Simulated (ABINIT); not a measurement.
The system is SiC (Moissanite 3C).

```
CELL_PARAMETERS angstrom
0.00000 2.17900 2.17900
2.17900 0.00000 2.17900
2.17900 2.17900 0.00000
ATOMIC_POSITIONS crystal
Si 0.00000 0.00000 0.00000
C 0.75000 0.75000 0.75000
```

| Item | Value |
| --- | --- |
| Program | ABINIT 10.8.3 (patched build) |
| Task | relaxation of cell and atoms |
| Functional | LDA |
| Potentials or basis | PseudoDojo NC SR LDA v0.4 stringent |
| Cutoff | 1116 eV |
| k mesh | 8 × 8 × 8 |
| Occupations | fermi-dirac, width 0.05 eV |
| Spin | no spin polarisation |

At the start: pressure -4.9 GPa; volume 10.35 Å³/atom.

**Question.** How do energy, volume and symmetry change on relaxing?

**Answer.** Over 4 steps the energy falls by 3.5 meV/atom and the volume is 10.12 Å³/atom (-2.2 %); space group F-43m (No. 216, to 0.05 Å).

Step by step:
| step | energy change (eV) | largest force (eV/Å) | pressure (GPa) | volume (Å³) |
| --- | --- | --- | --- | --- |
| 1 | 0.0000 | 0.0000 | -4.87 | 20.69 |
| 2 | -0.0063 | 0.0000 | -1.65 | 20.39 |
| 3 | -0.0070 | 0.0000 | 0.04 | 20.23 |
| 4 | -0.0070 | 0.0000 | 0.00 | 20.24 |

Final structure:
```
CELL_PARAMETERS angstrom
0.00000 2.16290 2.16290
2.16290 0.00000 2.16290
2.16290 2.16290 0.00000
ATOMIC_POSITIONS crystal
Si 0.00000 0.00000 0.00000
C 0.75000 0.75000 0.75000
```

The LDA cell relaxation behind this (2 atoms in its input) took 44 s on one thread of Intel Xeon Platinum 8488C (Sapphire Rapids). Command: `abinit run.abi > log 2>&1`. The host was shared, so the time is rough.
